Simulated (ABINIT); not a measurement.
Write the native input for ABINIT 10.8.3 (patched build) that does the following.

```
Task                : equation of state
Functional          : r2SCAN
Potentials or basis : JTH PAW PBE v2.0
Cutoff              : 653 eV
k mesh              : 9 × 9 × 9
Occupations         : fermi-dirac, width 0.05 eV
Spin                : no spin polarisation
Fine-grid cutoff    : 1251.72 eV
```

Crystal: ZrS.

```
Zr S
1.0
     0.00000    2.62500    2.62500
     2.62500    0.00000    2.62500
     2.62500    2.62500    0.00000
Zr S
1 1
Direct
  0.00000 0.00000 0.00000
  0.50000 0.50000 0.50000
```

The input as run:

run.abi

```
# Datasets: one volume each
ndtset 7
getwfk -1
scalecart1 3*0.9795861087
scalecart2 3*0.9864848297
scalecart3 3*0.9932883884
scalecart4 3*1.0000000000
scalecart5 3*1.0066227096
scalecart6 3*1.0131594038
scalecart7 3*1.0196128224

# Pseudopotentials
pp_dirpath "./"
pseudos "Zr.GGA_PBE-JTH.xml, S.GGA_PBE-JTH.xml"

# Structure
acell 3*1.0 Angstrom
rprim
     0.0000000000     2.6250000000     2.6250000000
     2.6250000000     0.0000000000     2.6250000000
     2.6250000000     2.6250000000     0.0000000000
ntypat 2
znucl 40 16
natom 2
typat 1 2
xred
     0.0000000000     0.0000000000     0.0000000000
     0.5000000000     0.5000000000     0.5000000000

# Plane-wave basis
ecut 653.073270 eV
pawecutdg 46.0

# k points
kptopt 1
ngkpt 9 9 9
nshiftk 1
shiftk 0.0 0.0 0.0

# Exchange and correlation
ixc -497498
usekden 1
pawxcdev 0

# Bands and occupations
nband 13
occopt 3
tsmear 0.05 eV

# SCF cycle
nstep 100
tolvrs 1.0e-7

# Output
iomode 3
prtwf 1
prtden 0
prteig 0
prtebands 0
enunit 1
```

Potentials or basis: JTH PAW PBE v2.0.

Command:

```sh
$ abinit run.abi > log 2>&1
```

It gave:

| Item | Value |
| --- | --- |
| Equilibrium volume | 17.82 Å³/atom |
| Bulk modulus | 140 GPa |
| Pressure derivative of the bulk modulus | 4.4 |

Caveat: pressures at fixed basis lie under the slope of the energies; the PAW data sets were made with another functional, which shifts forces and pressure a little.

It took 4 min on 1 thread of Intel(R) Xeon(R) 6975P-C (Granite Rapids), with other jobs on the host, peak memory 0.18 GiB.
